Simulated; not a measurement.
The calculation used an electronic-structure code, DFT PBE, scalar-relativistic, plane waves, PAW. All cells share a 420 eV cutoff and Γ-centred k meshes spaced at most about 0.3 Å⁻¹ (about 0.25 or finer for metals, 2π included). No spin polarisation in the final relaxations.

All energies are static (0 K, no zero-point motion).

Two relaxed structures of SbS:

A.

```cif
data_structure
_symmetry_space_group_name_H-M 'Immm'
_symmetry_Int_Tables_number 71
_cell_length_a 3.5668
_cell_length_b 4.5834
_cell_length_c 5.7338
_cell_angle_alpha 90.000
_cell_angle_beta 90.000
_cell_angle_gamma 90.000
_cell_volume 93.74
loop_
_atom_site_label
_atom_site_type_symbol
_atom_site_symmetry_multiplicity
_atom_site_Wyckoff_symbol
_atom_site_fract_x
_atom_site_fract_y
_atom_site_fract_z
_atom_site_occupancy
Sb1 Sb 2 d 0.50000 0.00000 0.50000 1
S1 S 2 b 0.50000 0.00000 0.00000 1
```

B.

```cif
data_structure
_symmetry_space_group_name_H-M 'Fm-3m'
_symmetry_Int_Tables_number 225
_cell_length_a 5.7850
_cell_length_b 5.7850
_cell_length_c 5.7850
_cell_angle_alpha 90.000
_cell_angle_beta 90.000
_cell_angle_gamma 90.000
_cell_volume 193.60
loop_
_atom_site_label
_atom_site_type_symbol
_atom_site_symmetry_multiplicity
_atom_site_Wyckoff_symbol
_atom_site_fract_x
_atom_site_fract_y
_atom_site_fract_z
_atom_site_occupancy
Sb1 Sb 4 a 0.00000 0.00000 0.00000 1
S1 S 4 b 0.50000 0.00000 0.00000 1
```

Task: Which form is favoured at zero pressure, and by what margin per atom?

Result: A is lower, by 35 meV/atom. A has space group Immm (No. 71), 23.4 Å³/atom and no gap on its mesh; B has the rock salt type, space group Fm-3m (No. 225), 24.2 Å³/atom and no gap. Counting S atoms around Sb (those within 1.25 times the shortest such distance or 1.15 times the sum of covalent radii; the shortest distance is added where it is long for a bond), A has Sb 6 and B has Sb 6 from 2.9 Å. The denser one is the lower, and pressure would at first widen the difference. Even the lower one lies +0.04 eV/atom against the reference forms of the elements (uncorrected), so neither is stable at this level. Both come from invented guesses. A third cell relaxed alike, in P-1 (a Materials Project cell), lies 96 meV/atom below the lower of the two.

Spin–orbit coupling, which can matter for Sb, is left out. In Immm, Fm-3m an odd number of electrons in the primitive cell allows no gap without spin; a larger cell or a magnetic state could open one. A magnetic state wasn't ruled out in cells without spin, among them Fm-3m. Cells relaxed within their symmetry can be saddle points.

Run times: 3 of the runs behind this (PBE cell relaxation; inputs of 2 to 4 atoms) took 2.4 to 28 min of wall time each, on one thread of AMD EPYC (Zen 3). Launch command: `dft run input.yaml --threads 1 --pin off --max-ram 2560MiB --backend cpu --events-out ev --progress --plain --runs-dir out`. The hosts were shared with other jobs. The program was a development build.
